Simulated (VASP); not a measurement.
Write the native input for VASP 6.6.1 that does the following.

* Task: relaxation of cell and atoms
* Functional: PBE
* Potentials or basis: VASP PAW PBE potentials, release 54 (Te, Mg)
* Cutoff: 580 eV
* k mesh: 7 × 7 × 4
* Occupations: fermi-dirac, width 0.05 eV
* Spin: no spin polarisation
* Further INCAR settings: ALGO = Fast; EDIFF = 1e-07; IBRION = 2; EDIFFG = -0.02; NSW = 40; ISIF = 3

The structure of MgTe lies in POSCAR:

```
MgTe
1.0
    4.5200000000      0.0000000000      0.0000000000
   -2.2600000000      3.9144348251      0.0000000000
    0.0000000000      0.0000000000      7.3300000000
Te Mg
2 2
Direct
    0.6666666667      0.3333333333      0.8850000000
    0.3333333333      0.6666666667      0.3850000000
    0.6666666667      0.3333333333      0.5000000000
    0.3333333333      0.6666666667      0.0000000000
```

These files were run (other wordings do the same):

INCAR

```
PREC     = Accurate       # precision mode
ENCUT    = 580            # plane-wave cutoff, eV
EDIFF    = 1E-7           # SCF threshold, eV
ISMEAR   = -1             # smearing method
SIGMA    = 0.05           # smearing width, eV
LREAL    = False          # projectors in reciprocal space
LASPH    = True           # aspherical terms in the spheres
NELM     = 80             # most SCF steps
ALGO     = Fast           # electronic algorithm
ISIF     = 3              # what is computed and relaxed
LWAVE    = False          # write WAVECAR
LCHARG   = False          # write CHGCAR
GGA      = PE             # functional
IBRION   = 2              # ionic algorithm
NSW      = 40             # ionic steps
EDIFFG   = -0.02          # ionic threshold
```

KPOINTS

```
Automatic mesh
0
Gamma
  7 7 4
```

Potentials or basis: VASP PAW PBE potentials, release 54 (Te, Mg).

Command:

```sh
$ cat potpaw_PBE.54/Te/POTCAR potpaw_PBE.54/Mg/POTCAR > POTCAR
$ mpirun -np 1 vasp_std > vasp.out
```

Results of the run:

- Relaxed volume: 34.44 Å³/atom
- Relaxed cell: a = 4.606 Å, b = 4.606 Å, c = 7.499 Å, α = 90.00°, β = 90.00°, γ = 120.00°
- Space group after relaxing (to 0.05 Å): P6_3mc (No. 186)
- Energy gained by relaxing: 17.8 meV/atom
- Ionic steps: 8
- Pressure after relaxing: 0.0 GPa
- Largest force after relaxing: 0.004 eV/Å
- Band gap on the k mesh: 2.37 eV, direct

Caveat: spin-orbit coupling is left out, which moves the levels of the heavy elements.

Wall time 2.1 min on 1 thread of Intel(R) Xeon(R) Platinum 8559C (Emerald Rapids) (shared host), peak memory 0.29 GiB.
